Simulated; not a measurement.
## CO on several surfaces: where does it stick?

Plane-wave DFT, PBE+D3(BJ), scalar-relativistic PAW potentials, cutoff 420 eV, no spin-orbit coupling; no spin polarisation. One CO on the relaxed slab of each surface, relaxed from 2 to 3 starts; the lowest end is kept. E_ads counts from the clean slab and the free molecule, negative is bound, no zero-point or thermal terms.

```csv
surface,area per molecule (Å²),slab thickness (Å)
"Cu (Fm-3m)(100), top plane Cu",25,5.3
"ZrN (Fm-3m)(111), top plane Zr",36,6.6
"WC (P-6m2)(100), top plane W",33,5.9
"ZnS (F-43m)(110), top plane ZnS",41,5.7
"TiO₂ (P4_2/mnm)(110), top plane O",39,5.8
```

Problem. Order the surfaces by binding, and say what becomes of the molecule.

Solution.
| surface | E_ads (eV) | ends as | lowest atom over the slab (Å) |
| --- | --- | --- | --- |
| ZrN (Fm-3m)(111), top plane Zr | -3.41 | one piece | 1.23 |
| WC (P-6m2)(100), top plane W | -2.25 | one piece | 1.76 |
| Cu (Fm-3m)(100), top plane Cu | -1.12 | one piece | 1.84 |
| ZnS (F-43m)(110), top plane ZnS | -0.43 | one piece | 1.44 |
| TiO₂ (P4_2/mnm)(110), top plane O | -0.17 | one piece | 1.97 |

Problem. What does that mean for selective growth or etching at 500 K?

Solution. Where it stays in one piece the residence time is τ = 10⁻¹³ s × exp(−E_ads/k_BT): ZrN (Fm-3m)(111), top plane Zr 10^21 s, WC (P-6m2)(100), top plane W 10^10 s, Cu (Fm-3m)(100), top plane Cu 10^-2 s, ZnS (F-43m)(110), top plane ZnS 10^-9 s, TiO₂ (P4_2/mnm)(110), top plane O 10^-11 s. Times of over a second mean that it doesn't desorb within a process step: it stays, reacts or is displaced. The spread of 3.24 eV between the strongest and the weakest surface is 75 k_BT, which favours ZrN (Fm-3m)(111), top plane Zr. Selectivity in a process also hangs on barriers, coverage, defects and the groups that really cover the surface; few starts were tried, so lower ends can exist.

Spin-orbit coupling, left out, matters for the members with heavy elements. Slabs are thin, meshes coarse (errors of a tenth or two of an eV), and their faces ideal or simply closed, not reconstructed as in a reactor.

Cost: about 330 core-minutes for the runs cited, on Intel Xeon Processor @ 2.50GHz (Skylake/Cascade Lake), Arm Neoverse V1, Intel Xeon Platinum 8259CL (Skylake/Cascade Lake) (shared hosts).